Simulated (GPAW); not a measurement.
# BaO (Fm-3m) in GPAW: single point with LDA

Aim: the single point of BaO with LDA.

All numbers are computed with GPAW 26.7.0; they aren't measurements. Logs are shortened: lines on timing, memory, paths and dates and some standing lists are left out, and cuts for length are marked. The log counts tension as positive stress, the text compression.

### 1 The cell of the first run

Symmetry: Fm-3m, No. 225, cubic system. Conventional cell: a = 5.500 Å, b = 5.500 Å, c = 5.500 Å, α = 90.00°, β = 90.00°, γ = 90.00°. Ba (site symmetry m-3m) has 6 O at 2.75 Å as nearest neighbours. O (site symmetry m-3m) is surrounded by 6 Ba at 2.75 Å.

### 2 Single point, LDA (the cell as VASP's run set it)

The input, run.py:

```python
from ase.dft.bandgap import bandgap
from ase.io import read, write
from ase.units import GPa
from gpaw import GPAW, PW

atoms = read('POSCAR')

calc = GPAW(mode=PW(800),
            xc='LDA',
            kpts={'size': (8, 8, 8), 'gamma': True},
            occupations={'name': 'methfessel-paxton', 'order': 0, 'width': 0.1},
            nbands=16,
            convergence={'density': 1e-05, 'energy': 1e-05},
            maxiter=150,
            txt='gpaw.txt')
atoms.calc = calc
energy = atoms.get_potential_energy()
forces = atoms.get_forces()
stress = atoms.get_stress()
calc.write('gs.gpw')
write('result.traj', atoms)
print(f'Energy: {energy:.6f} eV')
print('Forces (eV/A):')
print(forces.round(4))
print('Stress (GPa):', (stress / GPa).round(3))
print('Fermi level:', round(calc.get_fermi_level(), 4), 'eV')
print(f'Gap: {bandgap(calc)[0]:.4f} eV, direct: {bandgap(calc, direct=True)[0]:.4f} eV')
```

The input, POSCAR:

```
BaO
1.0
    3.8890873000      0.0000000000      0.0000000000
    1.9445436500      3.3680483993      0.0000000000
    1.9445436500      1.1226827998      3.1754264834
Ba O
1 1
Direct
    0.0000000000      0.0000000000      0.0000000000
    0.5000000000      0.5000000000      0.5000000000
```

Potentials or basis: the program's PAW data sets (release 1.2.1) made for this functional, pw.

On the command line:

```sh
$ OMP_NUM_THREADS=1 python run.py
```

gpaw.txt:

```text
__  _  _
 | _ |_)|_||  |
 |__||  | ||/\| - 26.7.0

Input parameters:
  mode=PW(ecut=800.0),
  convergence={'density': 1e-05, 'energy': 1e-05},
  kpts=MonkhorstPack(size=(8, 8, 8), gamma=True),
  maxiter=150,
  nbands=16,
  occupations=Occupations(name='methfessel-paxton', order=0, width=0.1),
  xc=XC(name='LDA')

Diagonalizing LCAO Hamiltonian
Converting LCAO to pw mode

                  O

       Ba

Atoms  # Å, Bohr magnetons
|   | symbol |        x |        y |        z |    initial magnetic moments |
|---|--------|----------|----------|----------|-----------------------------|
| 0 |     Ba | 0.000000 | 0.000000 | 0.000000 | ( 0.0000,  0.0000,  0.0000) |
| 1 |      O | 3.889087 | 2.245366 | 1.587713 | ( 0.0000,  0.0000,  0.0000) |

Unit cell  # Å
| periodic |        x |        y |        z |  lengths |    angles |
|----------|----------|----------|----------|----------|-----------|
|      yes | 3.889087 | 0.000000 | 0.000000 | 3.889087 | 60.000000 |
|      yes | 1.944544 | 3.368048 | 0.000000 | 3.889087 | 60.000000 |
|      yes | 1.944544 | 1.122683 | 3.175426 | 3.889087 | 60.000000 |

Number of symmetries: 48
Symmetry operations  # r_c * U_cc + t_c -> r_c
|    | kind |            matrix            |
|----|------|------------------------------|
|  0 |  σ   |  1, 0, 0,  1, 0,-1,  1,-1, 0 |
|  1 |  C2  |  1, 0, 0,  1,-1, 0,  1, 0,-1 |
|  2 |  E   |  1, 0, 0,  0, 1, 0,  0, 0, 1 |
|  3 |  σ   |  1, 0, 0,  0, 0, 1,  0, 1, 0 |
|  4 |  C4  |  1, 0,-1,  1, 0, 0,  1,-1, 0 |
|  5 |  S6  |  1, 0,-1,  1,-1, 0,  1, 0, 0 |
|  6 |  σ   |  1, 0,-1,  0, 1,-1,  0, 0,-1 |
|  7 |  C3  |  1, 0,-1,  0, 0,-1,  0, 1,-1 |
|  8 |  S6  |  1,-1, 0,  1, 0, 0,  1, 0,-1 |
|  9 |  C4  |  1,-1, 0,  1, 0,-1,  1, 0, 0 |
| 10 |  C3  |  1,-1, 0,  0,-1, 1,  0,-1, 0 |
| 11 |  σ   |  1,-1, 0,  0,-1, 0,  0,-1, 1 |
| 12 |  σ   |  0, 1, 0,  1, 0, 0,  0, 0, 1 |
| 13 |  C4  |  0, 1, 0,  0, 1,-1, -1, 1, 0 |
| 14 |  C3  |  0, 1, 0,  0, 0, 1,  1, 0, 0 |
| 15 |  S6  |  0, 1, 0, -1, 1, 0,  0, 1,-1 |
| 16 |  C2  |  0, 1,-1,  1, 0,-1,  0, 0,-1 |
| 17 |  σ   |  0, 1,-1,  0, 1, 0, -1, 1, 0 |
| 18 |  S4  |  0, 1,-1,  0, 0,-1,  1, 0,-1 |
| 19 |  C4  |  0, 1,-1, -1, 1, 0,  0, 1, 0 |
| 20 |  C3  |  0, 0, 1,  1, 0, 0,  0, 1, 0 |
| 21 |  σ   |  0, 0, 1,  0, 1, 0,  1, 0, 0 |
| 22 |  S6  |  0, 0, 1,  0,-1, 1, -1, 0, 1 |
| 23 |  C4  |  0, 0, 1, -1, 0, 1,  0,-1, 1 |
| 24 |  S4  |  0, 0,-1,  1, 0,-1,  0, 1,-1 |
| 25 |  C3  |  0, 0,-1,  0, 1,-1,  1, 0,-1 |
| 26 |  C2  |  0, 0,-1,  0,-1, 0, -1, 0, 0 |
| 27 |  S6  |  0, 0,-1, -1, 0, 0,  0,-1, 0 |
| 28 |  S4  |  0,-1, 1,  1,-1, 0,  0,-1, 0 |
| 29 |  C4  |  0,-1, 1,  0, 0, 1, -1, 0, 1 |
| 30 |  C2  |  0,-1, 1,  0,-1, 0,  1,-1, 0 |
| 31 |  σ   |  0,-1, 1, -1, 0, 1,  0, 0, 1 |
| 32 |  C3  |  0,-1, 0,  1,-1, 0,  0,-1, 1 |
| 33 |  S6  |  0,-1, 0,  0, 0,-1, -1, 0, 0 |
| 34 |  S4  |  0,-1, 0,  0,-1, 1,  1,-1, 0 |
| 35 |  C2  |  0,-1, 0, -1, 0, 0,  0, 0,-1 |
| 36 |  C2  | -1, 1, 0,  0, 1, 0,  0, 1,-1 |
| 37 |  S6  | -1, 1, 0,  0, 1,-1,  0, 1, 0 |
| 38 |  S4  | -1, 1, 0, -1, 0, 1, -1, 0, 0 |
| 39 |  C3  | -1, 1, 0, -1, 0, 0, -1, 0, 1 |
| 40 |  S6  | -1, 0, 1,  0, 0, 1,  0,-1, 1 |
| 41 |  C2  | -1, 0, 1,  0,-1, 1,  0, 0, 1 |
| 42 |  C3  | -1, 0, 1, -1, 1, 0, -1, 0, 0 |
| 43 |  S4  | -1, 0, 1, -1, 0, 0, -1, 1, 0 |
| 44 |  C2  | -1, 0, 0,  0, 0,-1,  0,-1, 0 |
| 45 |  i   | -1, 0, 0,  0,-1, 0,  0, 0,-1 |
| 46 |  σ   | -1, 0, 0, -1, 1, 0, -1, 0, 1 |
| 47 |  C2  | -1, 0, 0, -1, 0, 1, -1, 1, 0 |

BZ-sampling:
  Number of BZ points: 512
  Number of IBZ points: 29

  Monkhorst-Pack size: [8, 8, 8]
  Monkhorst-Pack shift: [0.0625, 0.0625, 0.0625]

K-points  # in reciprocal-cell coordinates
|     |                                coordinates |     weight |
|-----|--------------------------------------------|------------|
|   0 | (  0.00000000,   0.00000000,   0.00000000) | 0.00195312 |
|   1 | (  0.12500000,   0.12500000,   0.00000000) | 0.01171875 |
|   2 | (  0.12500000,   0.12500000,   0.12500000) | 0.01562500 |
|   3 | (  0.25000000,   0.12500000,   0.12500000) | 0.02343750 |
|   4 | (  0.25000000,   0.25000000,   0.00000000) | 0.01171875 |
|   5 | (  0.25000000,   0.25000000,   0.12500000) | 0.04687500 |
|   6 | (  0.25000000,   0.25000000,   0.25000000) | 0.01562500 |
|   7 | (  0.37500000,   0.25000000,  -0.37500000) | 0.04687500 |
|   8 | (  0.37500000,   0.25000000,   0.12500000) | 0.04687500 |
|   9 | (  0.37500000,   0.25000000,   0.25000000) | 0.04687500 |
| ... |                                            |            |
|  28 | (  0.50000000,   0.50000000,   0.50000000) | 0.00781250 |

Plane wave coefficients: 2162
Cutoff: 800.0 eV

Spin-components: 1 (collinear spins)
Bands:           16
Projectors:      11
Spin-degeneracy: 2
Datatype:        complex128

Parallelization:
  kpt:    1
  domain: 1
  band:   1

Density:
  Valence electrons: 16.0
  Components: 1
  Grid points: [27 27 27]
  Charge: 0.0  # |e|

Potential:
  Grid points: [27 27 27]

species:
  Ba:
    name:    Barium
    Z:       56.0
    valence: 10
    core:    46
    charge:  0.0  # [|e|]
    compensation charges:
      type: gauss
      rc: 0.37  # [Å]
      lmax: 2
    cutoffs:
      filter: 2.06  # [Å]
      core: 2.33  # [Å]
    projectors
    | kind |    occ | energy [eV] | rcut [Å] |
    |------|--------|-------------|----------|
    |   5s |  2.000 |     -33.774 |    1.164 |
    |   6s |  2.000 |      -3.346 |    1.164 |
    |   5p |  6.000 |     -18.813 |    1.164 |
    |    p |        |       0.000 |    1.164 |
    |    d |        |       0.000 |    1.164 |
    |    d |        |      27.211 |    1.164 |

    Using partial waves for Ba as LCAO basis

  O:
    name:    Oxygen
    Z:       8.0
    valence: 6
    core:    2
    charge:  0.0  # [|e|]
    compensation charges:
      type: gauss
      rc: 0.21  # [Å]
      lmax: 2
    cutoffs:
      filter: 1.17  # [Å]
      core: 0.83  # [Å]
    projectors
    | kind |    occ | energy [eV] | rcut [Å] |
    |------|--------|-------------|----------|
    |   2s |  2.000 |     -23.752 |    0.688 |
    |   2p |  4.000 |      -9.195 |    0.598 |
    |    s |        |       3.459 |    0.688 |
    |    p |        |      18.016 |    0.598 |
    |    d |        |       0.000 |    0.619 |

    Using partial waves for O as LCAO basis

Reference energy: -223135.681621  # eV

eigensolver:
  PPCG
  Converge bands: occupied
  niter=2

density mixing:
  MSR1-Mixer
  Pratt-step length: 0.05
  Maximum mixing coefficient: 0.75
  Old densities: 10
  SVD Regularization: 0.005
  Good broyden scale: 1.0
  Trust region scale: 1.0
  Backstep threshold: 4.0
  History deletion threshold: 6.0
  Fourier metric: weight=20.0, sigma=0.015

occupation numbers:
  Methfessel-Paxton:
    width: 0.1000  # eV
    order: 0

poisson solver:
  ecut: 6400.0  # eV

xc functional:
  name: None

convergence criteria:
- Maximum integral of absolute [dens]ity change: 1e-05 electrons / valence electron
- Maximum [total energy] change in last 3 cyles: 1e-05 eV / valence electron
- Maximum integral of absolute [eigenst]ate change: 4e-08 eV^2 / valence electron
maximum number of iterations: 150

SCF iterations
|iter     | |      energy | eigst |  dens |
|---------|-|-------------|-------|-------|
|iter:   1| |  -15.205012 | +0.51 |       |
|iter:   2| |  -14.642270 | -1.88 | -0.89 |
|iter:   3| |  -13.425230 | -1.27 | -0.96 |
|iter:   4| |  -13.374335 | -2.33 | -1.39 |
|iter:   5| |  -13.358262 | -3.26 | -1.63 |
|iter:   6| |  -13.357100 | -4.27 | -2.42 |
|iter:   7| |  -13.357080 | -5.01 | -2.85 |
|iter:   8| |  -13.357070c| -6.29 | -3.43 |
|iter:   9| |  -13.357070c| -7.43c| -4.21 |
|iter:  10| |  -13.357070c| -8.35c| -4.99 |
|iter:  11| |  -13.357070c| -9.33c| -5.61c|

Converged in 11 steps
Energy contributions relative to reference atoms: (reference = -223135.681621)

Energy contributions:
  Kinetic:          13.718362
  Coulomb:         -11.451323
  Zero:              0.172107
  External:          0.000000
  Xc:              -15.796216
  Entropy:          -0.000000
  Spinorbit:         0.000000
  ----------------------------
  Free energy:     -13.357070
  Extrapolated:    -13.357070

dipole moment: (-46.947874, -27.105368, -19.166389)  # |e|*Ang

Fermi level: 7.622
Eigenvalues  # (at kpt = [0.000, 0.000, 0.000])
| band index |      eig [eV] | occ [0-2] |
|------------|---------------|-----------|
|          0 |       -18.818 |     2.000 |
|          1 |        -7.759 |     2.000 |
|          2 |        -3.252 |     2.000 |
|          3 |        -3.252 |     2.000 |
|          4 |        -3.252 |     2.000 |
|          5 |         6.540 |     2.000 |
[... 8 lines left out ...]
|         14 |        16.424 |     0.000 |
|         15 |        25.464 |     0.000 |

Gap: 1.786 eV
Transition (v -> c):
  (s=0, k=24, n=7, [0.50, 0.50, 0.00]) -> (s=0, k=24, n=8, [0.50, 0.50, 0.00])
No difference between direct/indirect transitions

Forces  # eV/Ang
|       x |        y |        z |
|---------|----------|----------|
| 0.00000 | -0.00000 |  0.00000 |  # Ba   0
| 0.00000 | -0.00000 | -0.00000 |  # O    1

Stress tensor  # eV/Ang^3
|         x |         y |         z |
|-----------|-----------|-----------|
|  0.010187 |  0.000000 |  0.000000 |
|  0.000000 |  0.010187 | -0.000000 |
| -0.000000 | -0.000000 |  0.010187 |

# Writing to gs.gpw (mode='')
```

Run time: 18 s. Hardware: 1 thread of Arm Neoverse V2, shared host; peak memory 0.17 GiB.

What came out:

* Free energy: -13.3571 eV
* Pressure: -1.6 GPa
* Band gap on the k mesh: 1.79 eV, direct

Caveat: spin-orbit coupling is left out, which moves the levels of the heavy elements.
